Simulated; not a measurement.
TiSeS:

```
Se Ti S
1.0
     3.48827    0.00000    0.00000
    -1.74413    3.02093    0.00000
     0.00000    0.00000    6.18189
Se Ti S
1 1 1
Direct
  0.66667 0.33333 0.24321
  0.33333 0.66667 0.98598
  0.00000 0.00000 0.77081
```

The cell comes from a database or a generator and needn't be the stable form of this composition.

Base run:

| Item | Value |
| --- | --- |
| Program | unnamed code |
| Functional | PBE0 |
| Potentials or basis | built-in PAW |
| Cutoff | 420 eV |
| Density cutoff | 1680 eV |
| k mesh | 6 × 6 × 4 |
| Occupations | fermi-dirac, width 0.05 eV |
| Spin | no spin polarisation |

Its results: band gap on the k mesh 0.88 eV, indirect (least direct gap 1.31 eV); largest force 0.287 eV/Å.

Question: The run is repeated on the same cell with these changes: functional from PBE0 to HSE06. What comes out?

Answer: Band gap on the k mesh 0.25 eV, indirect (least direct gap 0.71 eV); largest force 0.266 eV/Å.

Caveats: the PAW data sets come from PBE, with cores solved anew for the run's functional, which leaves a small shift of forces and pressure.

Not every run made on this cell is shown here.

Wall times with 3 atoms in the input: HSE06 band structure, 2.3 min; PBE0 single point, 2.4 min. They ran on one NVIDIA H100 GPU, with 2 threads of AMD EPYC 7R13 (Zen 3). Each time covers all that its run computed. The hosts were shared, so the times are rough. The program was a development build.
